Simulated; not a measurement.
# ScGa3 (P1) in the unnamed code: convergence with k mesh

Aim: find how far k mesh must go before the results for ScGa3 settle, at r2SCAN. This setting moves, with any that are tied to it; all else stays.

All numbers are computed with the unnamed code; they aren't measurements. Logs are shortened: lines on timing, memory, paths and dates and some standing lists are left out, and cuts for length are marked.

## (1) The cell of the first run

The typed cell holds 4 atoms: a = 4.095 Å, b = 4.095 Å, c = 4.095 Å, α = 90.00°, β = 90.00°, γ = 90.00°.

The cell isn't the ideal one: atoms moved at random, drawn with an rms of 0.05 Å.

## (2) With k mesh 2 × 2 × 2

input.yaml

```yaml
crystal:
  lattice:
    - [4.095, 0.0, 0.0]
    - [0.0, 4.095, 0.0]
    - [0.0, 0.0, 4.095]
  atoms:
    - { symbol: Ga, position: [0.495465, 0.495555, -0.005205] }
    - { symbol: Ga, position: [0.509721, 0.000184, 0.501132] }
    - { symbol: Ga, position: [0.008157, 0.497365, 0.505015] }
    - { symbol: Sc, position: [-0.003351, -0.002308, 0.008263] }
hamiltonian:
  xc: r2scan
  pseudopotentials: { kind: paw, source: jth }
kpoints:
  mp_grid: { grid: [2, 2, 2] }
scf:
  occupations: { method: cold, width: 0.05 }
output:
  forces: true
  stress: true
  eigenvalues: true
```

Potentials or basis: JTH PAW.

Command:

```sh
dft run input.yaml --threads 2 --pin off --max-ram 5632MiB --backend cpu --events-out ev --progress --plain --runs-dir out
```

Run time: 50 s. Hardware: 2 threads of Arm Neoverse V2, shared host; peak memory 3.4 GiB.

Results:

| Item | Value |
| --- | --- |
| Free energy | -13507.5483 eV |
| Pressure | 2.4 GPa |
| Largest force | 0.336 eV/Å |
| Band gap on the k mesh | none (metal or under the smearing width) |

## (3) With k mesh 3 × 3 × 3

input.yaml: that of step 2 with these lines changed.

```diff
@@ -14,3 +14,3 @@
 kpoints:
-  mp_grid: { grid: [2, 2, 2] }
+  mp_grid: { grid: [3, 3, 3] }
 scf:
```

Potentials or basis: JTH PAW.

Command:

```sh
dft run input.yaml --threads 2 --pin off --max-ram 5632MiB --backend cpu --events-out ev --progress --plain --runs-dir out
```

Wall time 78 s (2 threads of Arm Neoverse V2, shared host); peak memory 3.1 GiB.

What came out:

* Free energy: -13507.9652 eV
* Pressure: -1.8 GPa
* Largest force: 0.229 eV/Å
* Band gap on the k mesh: none (metal or under the smearing width)

## (4) With k mesh 4 × 4 × 4

input.yaml: that of step 3 with these lines changed.

```diff
@@ -14,3 +14,3 @@
 kpoints:
-  mp_grid: { grid: [3, 3, 3] }
+  mp_grid: { grid: [4, 4, 4] }
 scf:
```

Command:

```sh
dft run input.yaml --threads 2 --pin off --max-ram 5632MiB --backend cpu --events-out ev --progress --plain --runs-dir out
```

Wall time 2.7 min (2 threads of Arm Neoverse V2, shared host); peak memory 3.5 GiB.

What came out:

```yaml
Free_energy: -13508.1681 eV
Pressure: 0.5 GPa
Largest_force: 0.264 eV/Å
Band_gap_on_the_k_mesh: none (metal or under the smearing width)
```

## (5) With k mesh 5 × 5 × 5

input.yaml: that of step 4 with these lines changed.

```diff
@@ -14,3 +14,3 @@
 kpoints:
-  mp_grid: { grid: [4, 4, 4] }
+  mp_grid: { grid: [5, 5, 5] }
 scf:
```

Command:

```sh
dft run input.yaml --threads 2 --pin off --max-ram 5632MiB --backend cpu --events-out ev --progress --plain --runs-dir out
```

It took 4.6 min on 2 threads of Arm Neoverse V2, shared host; peak memory 4.1 GiB.

Results:

- Free energy: -13508.1810 eV
- Pressure: -1.3 GPa
- Largest force: 0.245 eV/Å
- Band gap on the k mesh: none (metal or under the smearing width)

## (6) With k mesh 6 × 6 × 6

input.yaml: that of step 5 with these lines changed.

```diff
@@ -14,3 +14,3 @@
 kpoints:
-  mp_grid: { grid: [5, 5, 5] }
+  mp_grid: { grid: [6, 6, 6] }
 scf:
```

Potentials or basis: JTH PAW.

Command:

```sh
dft run input.yaml --threads 2 --pin off --max-ram 5632MiB --backend cpu --events-out ev --progress --plain --runs-dir out
```

Output:

```text
Warning: the checks of this Ga dataset prove no rule for summing its radial tables, as where they were carried onto another mesh than they were made on, and Gregory's rule is taken, under which a leading mesh point left out moves its sums only by what lay on the interval it spanned. That does not make them correct, and they differ from Quantum ESPRESSO's on this file; a re-export a fraction of a mesh step off can move them. hamiltonian.pseudopotentials.radial_quadrature: simpson_from_first_knot sums it by `pw.x`'s rule; on a PAW file no value gives `pw.x`'s numbers. What more to know: hamiltonian.pseudopotentials.radial_quadrature, in the input reference
Warning: the checks of this Sc dataset prove no rule for summing its radial tables, as where they were carried onto another mesh than they were made on, and Gregory's rule is taken, under which a leading mesh point left out moves its sums only by what lay on the interval it spanned. That does not make them correct, and they differ from Quantum ESPRESSO's on this file; a re-export a fraction of a mesh step off can move them. hamiltonian.pseudopotentials.radial_quadrature: simpson_from_first_knot sums it by `pw.x`'s rule; on a PAW file no value gives `pw.x`'s numbers. What more to know: hamiltonian.pseudopotentials.radial_quadrature, in the input reference
Warning: RAYON_NUM_THREADS=2 ignored (pool sized by the plan → 2); use --threads N
Engine: dft, aarch64-unknown-linux-gnu
Pseudopotentials: kind: paw
Pseudopotential: Ga, paw, valence charge 13, recommended cutoff 3600 eV (normal), Ga.paw
Pseudopotential: Sc, paw, valence charge 11, recommended cutoff 1350 eV (normal), Sc.paw
Functional definition: r2SCAN
  parameter k0 = 0.174
  parameter k1 = 0.065
  parameter a1 = 4.9479
  exchange = r2scan_x(k0 = k0, k1 = k1, a1 = a1)
  correlation = r2scan_c
Crystal: 4 atoms, lattice volume = 68.669 Å³
Basis set: ecut = 3600 eV, 33641 PW (Γ), exchange–correlation on 324×324×324 points (64 copies of the dense FFT grid, shifted against one another)
Bands: 30, of which v1, the nominal top of the filled ones, is band 25 counted from 1 (24 counted from 0)
Symmetry: 1 space group operations
Space group: P1 (ITA 1), of the structure as read, at distance tolerance 4.1e-5 Å
k-points: 112 of 216 (time reversal used)
Non-local potential: Ga, projectors of the file, l = 0: 2, l = 1: 2, l = 2: 2
Non-local potential: Sc, projectors of the file, l = 0: 2, l = 1: 2, l = 2: 2
PAW form: soft (Blöchl's): semilocal exchange-correlation on the pseudo side does not see the compensation charge
PAW frozen core: Ga, regenerated for the run's functional (the file was generated under x = pbe(κ = 0.804, μ = 0.2195149727645171), c = pbe(β = 0.06672455060314922))
PAW frozen core: Sc, regenerated for the run's functional (the file was generated under x = pbe(κ = 0.804, μ = 0.2195149727645171), c = pbe(β = 0.06672455060314922))
PAW one-centre angular grid: Ga, 590 points (default); XC on 160 Gauss nodes
PAW one-centre angular grid: Sc, 590 points (default); XC on 160 Gauss nodes
Initial density: superposition of atomic densities (chi_scale 0.1, normalization cell, long waves kept (reshape's long-wave potential 0.00 eV rms))
Initial wavefunctions: pseudopotential atomic-orbital guess
Functional: x = r2scan, c = r2scan; τ floored in thin density (d = 2e-4 eV/Å³)
SCF iter   1: F=—  HF=-13508.423850 eV  |F-HF|=—  |Δ(HF+E_count)|=         —  Δρ=4.04e-2  dr2=2.26e0  dr2_τ=1.65e-2  ethr=3.10e-3  ⟨swp⟩=5.0  Hψ=14610  notcnv=0
preconditioner: auto → Resta (q_TF=auto, 2.588 Å⁻¹)  ε∞=5.0  [insulator: Δε(μ)=0.190 eV  Ē_g=15.518 eV  σ=0.050 eV  W_gap=0.85  n_scr=18 (ndim 8)  ℏωp=31.0 eV  f_vac=0.000  D(μ)=2.65/eV (n_scr^D=18)  ε∞_Penn≈5.0]
SCF iter   2: F=—  HF=-13508.172222 eV  |F-HF|=—  |Δ(HF+E_count)|=   2.52e-1  S|Δr|=    0.00e0  Δρ=1.81e-2  dr2=2.52e-1  dr2_τ=2.65e-3  ethr=3.10e-3  ⟨swp⟩=3.2  Hψ=7058  notcnv=0  defer=95
SCF iter   3: F=—  HF=-13508.190009 eV  |F-HF|=—  |Δ(HF+E_count)|=   1.78e-2  S|Δr|=    0.00e0  Δρ=1.01e-2  dr2=8.53e-2  dr2_τ=1.06e-3  ethr=5.05e-4  ⟨swp⟩=2.0  Hψ=3844  notcnv=0  defer=95
SCF iter   4: F=—  HF=-13508.198393 eV  |F-HF|=—  |Δ(HF+E_count)|=   8.38e-3  S|Δr|=    0.00e0  Δρ=2.05e-3  dr2=1.81e-3  dr2_τ=5.53e-5  ethr=1.71e-4  ⟨swp⟩=2.2  Hψ=6446  notcnv=0  defer=95
SCF iter   5: F=—  HF=-13508.199131 eV  |F-HF|=—  |Δ(HF+E_count)|=   7.38e-4  S|Δr|=    0.00e0  Δρ=8.02e-4  dr2=4.69e-4  dr2_τ=8.88e-6  ethr=3.61e-6  ⟨swp⟩=2.0  Hψ=5750  notcnv=0  defer=95
SCF iter   6: F=—  HF=-13508.199222 eV  |F-HF|=—  |Δ(HF+E_count)|=   9.01e-5  S|Δr|=    0.00e0  Δρ=1.37e-4  dr2=1.05e-5  dr2_τ=1.59e-7  ethr=9.37e-7  ⟨swp⟩=2.0  Hψ=5618  notcnv=0  defer=95
SCF iter   7: F=—  HF=-13508.199316 eV  |F-HF|=—  |Δ(HF+E_count)|=   9.48e-5  S|Δr|=    0.00e0  Δρ=5.36e-5  dr2=2.46e-6  dr2_τ=3.47e-8  ethr=2.11e-8  ⟨swp⟩=2.0  Hψ=5976  notcnv=0  defer=95
SCF iter   8: F=-13508.199316 eV  HF=-13508.199316 eV  |F-HF|=9.46e-9  |Δ(HF+E_count)|=   2.87e-8  S|Δr|=    0.00e0  Δρ=5.17e-6  dr2=1.98e-8  dr2_τ=1.57e-10  ethr=2.00e-10  ⟨swp⟩=8.2  Hψ=18313  notcnv=0
SCF 1 converged in 8 iterations: F = -13508.199316 eV  dr2 = 1.98e-8
SCF converged after 8 iterations
Stability not checked: this state was not tested for a lower state beside it, because cold or Methfessel-Paxton smearing, or corrected tetrahedra, fill the levels in a way that the test cannot read (fill_not_monotonic; see scf.lower_state_search)
Free energy (F): -13508.199316 eV
Harris-Foulkes:  -13508.199316 eV  (|F-HF|=9.46e-9)
Internal energy: -13508.198893 eV  (E = F + TS)
E sigma→0 (E₀):  -13508.199175 eV
Entropy (-TS):   -0.000424 eV (-0.106 meV/atom)
Fermi energy:    12.574645 eV
--- Per-component energies (eV) ---
  E_band       = -162.809421
  E_kinetic    = 579.280973
  E_local      = -5198.838262  (includes V_loc(G=0)·N_el)
  E_nonlocal   = 686.184914
  E_hartree    = 1937.636822
  E_xc         = -206.850019
  E_vxc        = -294.766256  (∫ρ·V_xc dr)
  E_paw        = -6254.081338  (= ΣΔE_a)
  E_vpaw       = 171.577031  (= ΣTr[D̂ρ^β])
  E_aug_tail   = 0.000009  (compensation charges beyond the density's cutoff)
  E_vtau       = 18.483289  (kinetic-family band-sum trace: ∫τ·v_τ [+ j·A + Jᵃ·Aᵃ] dr)
  E_ewald      = -5049.367800
  E_core_change = -2.164190  (= ΣΔE_core)
  E_smearing   = -0.000424  (= −TS)
  E_closure    = -0.000000  (closes the sum)
  Σ components = -13508.199316   (vs F -13508.199316, Δ=0.00e0)
--- Forces (eV/Å), atoms counted from 1 ---
  atom   1  Ga     0.07146245     0.05914993     0.10579856
  atom   2  Ga    -0.18804234    -0.04685648     0.06586748
  atom   3  Ga    -0.07160670     0.02646938    -0.00683613
  atom   4  Sc     0.18818901    -0.03876968    -0.16482770
  max |Σ_I F_I| component: 6.86e-6 eV/Å
--- Stress (GPa, compression-positive) ---
       -0.703362      -0.006945      -0.029752
       -0.006945      -0.825136       0.015371
       -0.029752       0.015371      -0.654070
  P = ⅓ Tr σ = -0.7275 GPa (-7.275 kbar)
--- Band table (eV; the first three rows and the last of 112) ---
  k-point 0: bands = ["-38.9226", "-16.6142", "-16.6133", "-16.6132", "-3.0342", "-3.0192", "-3.0189", "-3.0174", "-2.8811", "-2.8804", "-2.7286", "-2.7285", "-2.7268", "-2.6691", "-2.6684", "-2.5448", "-2.5394", "-2.5387", "-2.5380", "1.0429", "9.3409", "9.3524", "10.3954", "10.3979", "10.4088", "14.4521", "14.4618", "14.4635", "16.0143", "16.4200"]
  k-point 1: bands = ["-38.9223", "-16.6224", "-16.6133", "-16.6129", "-3.0120", "-3.0113", "-2.9914", "-2.9900", "-2.8723", "-2.8579", "-2.7360", "-2.7270", "-2.7243", "-2.6853", "-2.6685", "-2.5734", "-2.5730", "-2.5591", "-2.5389", "1.3138", "7.5487", "9.5748", "10.4948", "10.4978", "11.8347", "14.2228", "14.2381", "14.4937", "14.9231", "16.3249"]
  k-point 2: bands = ["-38.9216", "-16.6393", "-16.6126", "-16.6122", "-2.9965", "-2.9545", "-2.9160", "-2.9146", "-2.8521", "-2.8019", "-2.7506", "-2.7337", "-2.7289", "-2.7267", "-2.6698", "-2.6566", "-2.6553", "-2.5986", "-2.5389", "2.1038", "5.4352", "10.2513", "10.6934", "10.6979", "12.9913", "13.3556", "14.0172", "14.0187", "14.5554", "16.2390"]
  k-point 111: bands = ["-38.9189", "-16.6373", "-16.6364", "-16.6363", "-2.9422", "-2.9408", "-2.9393", "-2.9231", "-2.8502", "-2.8483", "-2.8474", "-2.7329", "-2.7318", "-2.7305", "-2.6828", "-2.6815", "-2.5573", "-2.5567", "-2.5554", "6.6734", "6.6884", "6.6935", "7.8624", "9.2062", "9.2111", "9.2157", "15.2346", "15.3724", "15.3733", "16.4929"]
```

Run time: 8 min. Hardware: 2 threads of Arm Neoverse V2, shared host; peak memory 4.8 GiB.

Results:

* Free energy: -13508.1993 eV
* Pressure: -0.7 GPa
* Largest force: 0.253 eV/Å
* Band gap on the k mesh: none (metal or under the smearing width)

## (7) With k mesh 7 × 7 × 7

input.yaml: that of step 6 with these lines changed.

```diff
@@ -14,3 +14,3 @@
 kpoints:
-  mp_grid: { grid: [6, 6, 6] }
+  mp_grid: { grid: [7, 7, 7] }
 scf:
```

Command:

```sh
dft run input.yaml --threads 2 --pin off --max-ram 5632MiB --backend cpu --events-out ev --progress --plain --runs-dir out
```

It took 5.2 min on 2 threads of Arm Neoverse V2, shared host.

The calculation hadn't finished when its time ran out.

## (8) The series at a glance

```csv
k mesh,"energy less the tightest run, at zero smearing (meV/atom)",pressure (GPa),largest force (eV/Å),SCF cycles,CPU time (s),peak memory (GiB)
2 × 2 × 2,162.99,2.38,0.336,10,100,3.4
3 × 3 × 3,58.64,-1.77,0.229,8,150,3.1
4 × 4 × 4,7.91,0.46,0.264,9,320,3.5
5 × 5 × 5,4.70,-1.35,0.245,8,550,4.1
6 × 6 × 6,0.00,-0.73,0.253,8,950,4.8
7 × 7 × 7,timed out after 310 s,-,-,-,-,-
```

Not settled before the last step: the energy (to 1 meV/atom), the pressure (to 0.1 GPa), the largest force (to 0.005 eV/Å). Meshes of other sizes hit other points, so gaps and Fermi surfaces needn't settle smoothly. The tightest run that finished is the yardstick and may itself not be fully converged.
